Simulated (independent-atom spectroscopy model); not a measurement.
BaCd: calculated X-ray and electron spectroscopy data

Density 5.395 g/cm³ (from a DFT-relaxed cell); formula mass 250 g/mol; mass fractions Ba 55.0 %, Cd 45.0 %.

**Photon attenuation.** Mixture-rule values, computed from tabulated elemental coefficients (Elam et al. 2002): photoabsorption, coherent and incoherent scattering.

```
hν (keV)  μ/ρ (cm²/g)  half-value layer (mm)  photo (%)  coherent (%)  incoherent (%)
    2.45         1182                0.00109       99.4           0.6             0.0
   8.048        280.4                0.00458       98.8           1.2             0.0
    16.3        42.92                 0.0299       96.0           3.8             0.2
      20        24.80                 0.0518       94.5           5.2             0.3
      30        22.39                 0.0574       96.3           3.3             0.4
   59.54        7.524                  0.171       95.1           3.4             1.5
     105        1.667                  0.771       87.7           5.8             6.6
   140.5       0.7984                   1.61       79.7           7.2            13.1
     150       0.6822                   1.88       77.4           7.5            15.2
     200       0.3592                   3.58       64.6           8.4            27.0
```

**X-ray optical constants.** Calculated from Henke scattering factors for independent atoms, n = 1 − δ + iβ; rough below about 100 eV and near edges. The attenuation length counts photoabsorption alone, and no critical angle is given where β exceeds 0.3 δ.

```csv
hν (eV),δ,β,attenuation length (μm),critical angle (°)
183.3,1.161e-02,1.225e-03,0.439,8.73
274,4.293e-03,1.252e-03,0.288,5.31
528,1.231e-03,1.124e-03,0.166,–
676.8,8.724e-04,6.494e-04,0.224,–
684,8.542e-04,6.346e-04,0.227,–
2293.2,1.584e-04,3.372e-05,1.28,1.02
2380,1.471e-04,2.968e-05,1.40,0.983
6930.3,1.890e-05,3.262e-06,4.36,0.352
9251.7,1.089e-05,1.144e-06,9.32,0.267
17479.3,3.024e-06,1.062e-07,53.1,0.141
```

The total electron density is 1.35 per Å³.

**Electron-excited X-ray lines.** Line intensities are computed for a thin foil, without absorption or detector efficiency. Only a fixed set of main lines is modelled (Kα, Kβ; from Sc Lℓ, Lη, Lα, Lβ1-4,6,15, Lγ1-3; from Gd Mα and Mβ, which are rough), and Siegbahn partners within 80 eV are merged at their weighted mean. Lines under 0.5 % are left out.

Conditions: 300 keV beam, spectrum up to 20 keV.

| energy (keV) | assignment | relative intensity |
| --- | --- | --- |
| 2.767 | Cd Lℓ | 3.7 |
| 2.957 | Cd Lη | 1.1 |
| 3.133 | Cd Lα1,2 | 100.0 |
| 3.317 | Cd Lβ1 | 38.7 |
| 3.389 | Cd Lβ3,4 | 9.8 |
| 3.430 | Cd Lβ6 | 0.72 |
| 3.528 | Cd Lβ2,15 | 10.1 |
| 3.718 | Cd Lγ1 | 4.0 |
| 3.951 | Cd Lγ2,3 | 1.8 |
| 3.954 | Ba Lℓ | 3.5 |
| 4.331 | Ba Lη | 1.1 |
| 4.465 | Ba Lα1,2 | 91.4 |
| 4.827 | Ba Lβ1 | 40.8 |
| 4.897 | Ba Lβ3,4 | 16.1 |
| 4.994 | Ba Lβ6 | 0.79 |
| 5.157 | Ba Lβ2,15 | 14.4 |
| 5.531 | Ba Lγ1 | 6.6 |
| 5.804 | Ba Lγ2,3 | 3.7 |

**Photoelectron survey.** Simulated without chemical shifts from Dirac-Slater cross sections, dipole angular factors and TPP-2M paths; analyser transmission is flat. The TPP-2M gap parameter is set to 0, which shortens the paths if the solid is an insulator. At this photon energy non-dipole terms are ignored and TPP-2M is extrapolated. Listed are full shells bound by more than 14 eV, with kinetic energy above 150 eV and area above 1 % of the strongest (a doublet is listed only if both partners pass the cuts on binding and kinetic energy, and then whole if its stronger partner passes 1 %); Auger lines and the 2s levels of N, O and F are left out, and shallow levels are bands in real solids.

Conditions: photon energy 5414.7 eV, 60° between source and analyser.

Peaks as binding energy (eV) (assignment, relative intensity): 14.8 (Ba 5p3/2, 1.7), 17.0 (Ba 5p1/2, 0.99), 30.3 (Ba 5s, 1.3), 63.9 (Cd 4p, 8.6), 89.9 (Ba 4d5/2, 5.2), 92.6 (Ba 4d3/2, 3.8), 109.8 (Cd 4s, 4.2), 178.6 (Ba 4p3/2, 11.9), 192.0 (Ba 4p1/2, 6.6), 253.5 (Ba 4s, 7.2), 405.2 (Cd 3d5/2, 10.5), 411.9 (Cd 3d3/2, 7.5), 618.4 (Cd 3p3/2, 30.2), 652.6 (Cd 3p1/2, 16.6), 772.0 (Cd 3s, 18.8), 780.5 (Ba 3d5/2, 26.9), 795.7 (Ba 3d3/2, 19.4), 1063.0 (Ba 3p3/2, 50.3), 1137.0 (Ba 3p1/2, 27.4), 1293.0 (Ba 3s, 25.3), 3538.0 (Cd 2p3/2, 100.0), 3727.0 (Cd 2p1/2, 51.1), 4018.0 (Cd 2s, 33.6).
